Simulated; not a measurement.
**From a trial cell to the properties of ThGa2**

**The experiment.** The Crystallography Open Database holds a cell as deposited of tetragonal ThGa2 (space group I4_1/amd), temperature not stated (1984): a, c = 4.247, 14.701 Å, 22.10 Å³/atom.

Level of theory: DFT, PBE, scalar-relativistic, no spin polarisation; plane waves to 420 eV with PAW datasets, Γ-centred 10×10×10 mesh, 0.05 eV Gaussian smearing. The datasets are the program's generated set soft_2.

The chain of runs began from a cell as deposited in COD, expanded in volume.

Starting cell, 7 % over the database's volume:

```xyz
6
Lattice="-2.1736 2.1736 7.5256 2.1736 -2.1736 7.5256 2.1736 2.1736 -7.5256" Properties=species:S:1:pos:R:3 pbc="T T T"
Th    0.0000    0.0000    0.0000
Th    0.0000    2.1736    3.7628
Ga    0.0000    0.0000    6.2161
Ga    2.1736    0.0000    2.4533
Ga    2.1736    0.0000    5.0723
Ga    0.0000    0.0000    8.8351
```

The first steps of the search for zero pressure:

| run | level | k-mesh | kind | V (Å³/atom) | P (GPa) | gap on the mesh (eV) |
| --- | --- | --- | --- | --- | --- | --- |
| 1 | PBE | 6×6×6 | fixed cell | 23.70 | -4.4 | metal |

Question: At which volume does PBE reach zero pressure?

Answer: 22.42 Å³/atom, about 5.4 % under the start.

The steps that followed:

| run | level | k-mesh | kind | V (Å³/atom) | P (GPa) | E − E(final) (meV/atom) | gap on the mesh (eV) |
| --- | --- | --- | --- | --- | --- | --- | --- |
| 2 | PBE | 6×6×6 | shape and atoms relaxed, volume fixed | 23.70 | -4.6 | – | metal |
| 3 | PBE | 6×6×6 | shape and atoms relaxed, volume fixed | 22.97 | -2.2 | – | metal |
| 4 | PBE | 6×6×6 | shape and atoms relaxed, volume fixed | 22.41 | 0.0 | – | metal |
| 5 | PBE | 10×10×10 | shape and atoms relaxed, volume fixed | 22.41 | 0.1 | 0.0 | metal |
| 6 | PBE | 10×10×10 | shape and atoms relaxed, volume fixed | 22.50 | -0.3 | 0.1 | metal |
| 7 | PBE | 10×10×10 | shape and atoms relaxed, volume fixed | 22.42 | 0.0 | 0.0 | metal |

Cell and atoms are those of this level's equilibrium.

The final structure (symmetry read at 0.01 Å). The structure is tetragonal, space group I4_1/amd (No. 141). Conventional cell: a = 4.271 Å, b = 4.271 Å, c = 14.745 Å, α = 90.00°, β = 90.00°, γ = 90.00°. Around Th (site symmetry -4m2) lie 12 Ga at 3.26 Å. Ga (site symmetry 2mm) has 3 Ga at 2.46 Å as nearest neighbours. (Shells end 15 % past the nearest neighbour.)

- At the final geometry the gap, band path included, is zero (metallic).
- The equation of state gives B0 = 94 GPa and B0′ = 4.7.
- Against the elements' standard states, run alike and uncorrected, the formation energy is -0.63 eV/atom.
- The runs in the table took roughly 9 core-minutes.

**Comparison.** The computed cell (4.271, 14.745 Å, 22.42 Å³/atom) differs from the database's by +1.5 % in volume, about +0.5 % in length. PBE usually overestimates volumes by a few per cent.

Spin–orbit coupling, which matters for such heavy elements, is left out.
